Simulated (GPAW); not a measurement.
Input of a GPAW 26.7.0 run:

run.py

```python
from ase import Atoms
from ase.dft.bandgap import bandgap
from ase.io import write
from ase.units import GPa
from gpaw import GPAW, PW

atoms = Atoms(['Hf', 'Te', 'Te'],
              cell=[[3.9924001523, 0.0, 0.0],
                    [-1.9962000762, 3.457519954, 0.0],
                    [0.0, 0.0, 7.03236271]],
              scaled_positions=[[0.0, 0.0, 0.0],
                                [0.6666666667, 0.3333333333, 0.75269935],
                                [0.3333333333, 0.6666666667, 0.24730065]],
              pbc=True)

calc = GPAW(mode=PW(600),
            xc='PBE',
            kpts={'size': (8, 8, 4), 'gamma': True},
            occupations={'name': 'methfessel-paxton', 'order': 0, 'width': 0.024},
            nbands=24,
            convergence={'density': 1e-05, 'energy': 1e-05},
            maxiter=150,
            txt='gpaw.txt')
atoms.calc = calc
energy = atoms.get_potential_energy()
forces = atoms.get_forces()
stress = atoms.get_stress()
calc.write('gs.gpw')
write('result.traj', atoms)
print(f'Energy: {energy:.6f} eV')
print('Forces (eV/A):')
print(forces.round(4))
print('Stress (GPa):', (stress / GPa).round(3))
print('Fermi level:', round(calc.get_fermi_level(), 4), 'eV')
print(f'Gap: {bandgap(calc)[0]:.4f} eV, direct: {bandgap(calc, direct=True)[0]:.4f} eV')
```

Potentials or basis: GPAW PAW data sets (gpaw-data 1.2.1), pw.

Launch:

```console
$ OMP_NUM_THREADS=1 python run.py
```

(1) Predict the band gap on the k mesh.

(2) What does it give for the largest force?

(3) Predict the pressure.

Answers

(1) none (metal or under the smearing width).

(2) 0.204 eV/Å.

(3) 0.5 GPa.

Caveat: this functional lacks dispersion, which binds the layers, so the pressure and a relaxed spacing across them are unreliable.

Run time: the PBE single point behind this (3 atoms in its input) took 48 s of wall time on one thread of Arm Neoverse V1. The host was shared, so the time is rough.
